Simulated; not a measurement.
**YCu5: do energies and stresses tell the same story?**

Level of theory: DFT PBE, scalar-relativistic, plane waves, PAW.

Settings: cutoff 420 eV, Γ-centred mesh 9×9×10 on the computed 6-atom cell, Gaussian smearing of 0.10 eV; no spin polarisation.

Relaxed cell: P6/mmm, a = 5.054 Å, b = 5.054 Å, c = 4.082 Å, α = 90.00°, β = 90.00°, γ = 120.00°, 6 atoms in the primitive cell. Whether it is the stable form of this composition wasn't checked.

Energies at zero smearing and pressures from the stress tensor, at volumes with shape and atoms relaxed:
```
V (Å³/atom) E − E(first) (meV/atom) P (GPa)
     13.240                     0.00    18.78
     13.691                   -44.25    12.81
     14.143                   -73.09     7.79
     14.594                   -88.95     3.56
     15.045                   -93.87    -0.01
     15.497                   -89.51    -3.03
     15.948                   -77.38    -5.57
     16.550                   -51.07    -8.35
```

Task: Check P = −dE/dV between neighbouring volumes, and get the bulk modulus from the pressures alone.

Result: With 1 eV/Å³ = 160.2 GPa:
| middle V (Å³/atom) | −ΔE/ΔV (GPa) | mean P (GPa) |
| --- | --- | --- |
| 13.466 | 15.709 | 15.797 |
| 13.917 | 10.235 | 10.303 |
| 14.368 | 5.632 | 5.677 |
| 14.820 | 1.745 | 1.776 |
| 15.271 | -1.546 | -1.521 |
| 15.722 | -4.307 | -4.301 |
| 16.249 | -7.004 | -6.961 |

The two differ by 0.09 GPa at most. The mean of two end pressures misses the average over a step by about ΔV² P″/12, up to 0.08 GPa here; with that taken off 0.03 GPa remains. The stress is the derivative of the free energy, not of the energy at zero smearing, and with free energies 0.01 GPa remains. Around V = 15.045 Å³/atom, the two neighbours give B = −V ΔP/ΔV = 15.045 × 6.59 / 0.903 = 109.9 GPa, against B0 = 109.1 GPa from the Birch–Murnaghan fit of the energies.

Cost: 9 runs of about 8.4 core-minutes in all, on Intel Xeon 6975P-C (Granite Rapids) (shared hosts).